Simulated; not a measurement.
Runs of the program on GaAs. It takes space group Pmm2 (No. 25, orthorhombic). The conventional cell has a = 2.675 Å, b = 5.269 Å, c = 2.822 Å, α = 90.00°, β = 90.00°, γ = 90.00°. Around As (site symmetry mm2) lie 4 As at 2.68 to 2.82 Å and 2 Ga at 2.82 Å. Around Ga (site symmetry mm2) lie 4 Ga at 2.68 to 2.82 Å and 2 As at 2.82 Å. Measurements of this composition are mostly on another form, of space group No. 216.

```tsv
task	level	cutoff (eV)	pressure (GPa)	V0 of scaled cells (Å³/atom)	B0 (GPa)	largest force (eV/Å)
band structure	LDA	259	(b)	-	-	0.10
equation of state	r2SCAN	-	-	(a)	70	-
equation of state	PBEsol	-	-	18.81	72	-
band structure	PBEsol	259	-3.5	-	-	0.07
band structure	PBE	259	0.0	-	-	(c)
```

Alike in all rows: potentials or basis all-electron LAPW, scalar-relativistic; no spin polarisation; cell as given; k mesh 10 × 5 × 9; smearing fermi-dirac 0.05 eV; basis error allowed 0.001 eV/atom.

**Question.** Estimate the missing entries.

**Answer.** (a) 19.18; (b) -5.2; (c) 0.06.

Caveats: the cell was scaled at fixed shape and fractional positions, which overstates the stiffness of a crystal with free parameters, most of all of layers and chains (some runs).

Wall time of the runs with 2 atoms in the input: PBE band structure, 50 s; LDA band structure, 51 s; PBEsol band structure, 51 s; PBEsol equation of state, 5.3 min; r2SCAN equation of state, 6 min. They ran on one thread of Arm Neoverse V1. Each time covers all that its run computed. The hosts were shared, and the program was a development build.
